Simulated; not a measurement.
**MnHg under pressure**

Method: DFT PBEsol, scalar-relativistic, plane waves, PAW. Settings: 420 eV cutoff, 12×12×12 k-mesh, Gaussian smearing of 0.10 eV, collinear spin.

The relaxed crystal:

```yaml
crystal:
  lattice:
    - [3.23948, 0.00000, 0.00000]
    - [0.00000, 3.23948, 0.00000]
    - [0.00000, 0.00000, 3.23978]
  atoms:
    - { symbol: Mn, position: [0.50000, 0.50000, 0.50000] }
    - { symbol: Hg, position: [0.00000, 0.00000, 0.00000] }
```

Cell and atoms are relaxed at each pressure within the symmetry of the start, at zero temperature, so transitions that lower the symmetry aren't seen. The k-mesh given is that at zero pressure and may differ at others. a, b and c are the lengths of the cell vectors above.

Spin–orbit coupling is left out, which can shift energies with elements as heavy as these.

```tsv
P (GPa)	V (Å³/atom)	V/V0	a (Å)	b (Å)	c (Å)
-2	17.42	1.025	3.266	3.266	3.266
0	17.00	1.000	3.239	3.239	3.240
2	16.70	0.982	3.220	3.220	3.221
5	16.28	0.958	3.193	3.193	3.193
10	15.55	0.915	3.145	3.145	3.145
20	14.62	0.860	3.080	3.080	3.081
40	13.34	0.785	2.988	2.988	2.989
```

Problem. What bulk modulus and pressure derivative fit these points?

Solution. A third-order Birch–Murnaghan fit gives B0 = 93 GPa and B0' = 4.7.

Cost: 7 of the runs behind this (inputs of 2 atoms) took 41 s to 2.8 min of wall time each (median 76 s), on one thread of Arm Neoverse V1 (where recorded). For example: PBEsol cell relaxation, 2.8 min. Some hosts were shared, and the program was a development build.
